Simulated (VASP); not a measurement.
Runs of VASP 6.6.1 on Cs2InAgCl6. It takes space group Fm-3m (No. 225, cubic). Conventional cell: a = 10.469 Å, b = 10.469 Å, c = 10.469 Å, α = 90.00°, β = 90.00°, γ = 90.00°. Around Cs (site symmetry -43m) lie 12 Cl at 3.70 Å. Around In (site symmetry m-3m) lie 6 Cl at 2.51 Å. Ag (site symmetry m-3m) is surrounded by 6 Cl at 2.72 Å. Around Cl (site symmetry 4mm) lie 1 In at 2.51 Å and 1 Ag at 2.72 Å. 

| level | gap on the mesh (eV) | pressure (GPa) | relaxed volume (Å³/atom) | largest force (eV/Å) |
| --- | --- | --- | --- | --- |
| PBEsol+D3(BJ) | 0.75 | 0.0 | (c) | - |
| PBEsol+rVV10 | 0.75 | -0.1 | (b) | 0.02 |
| PBEsol+D4 | 0.76 | 0.1 | (a) | 0.01 |
| PBEsol | 0.79 | 0.1 | 27.96 | 0.01 |
| PBEsol+D3 | 0.77 | -0.1 | 27.83 | 0.02 |

Alike in all rows: task relaxation of cell and atoms; potentials or basis VASP PAW PBE potentials, release 64 (Cs_sv, In_d, Ag, Cl); no spin polarisation; cell relaxed; k mesh 4 × 4 × 4; cutoff (eV) 600; smearing fermi-dirac 0.05 eV.

Task: Fill in the values left out.

Result: (a) 27.33; (b) 27.70; (c) 26.97.

Caveats: the PAW data sets were made with another functional, which shifts forces and pressure a little; spin-orbit coupling is left out, which moves the levels of the heavy elements.

A k mesh can miss the band edges, and the runs leave out spin-orbit coupling on Ag, Cs, In.

Timing: 5 timed runs behind this (inputs of 10 atoms) took 8.6 to 27 min of wall time each (median 9.3 min), on one MPI rank of Intel Xeon 6975P-C (Granite Rapids). Of these: PBEsol cell relaxation, 8.6 min; PBEsol+D3 cell relaxation, 9 min; PBEsol+D4 cell relaxation, 9.3 min; PBEsol+D3(BJ) cell relaxation, 9.8 min. The times give a sense of scale, and aren't a controlled comparison. The hosts were shared with other jobs.
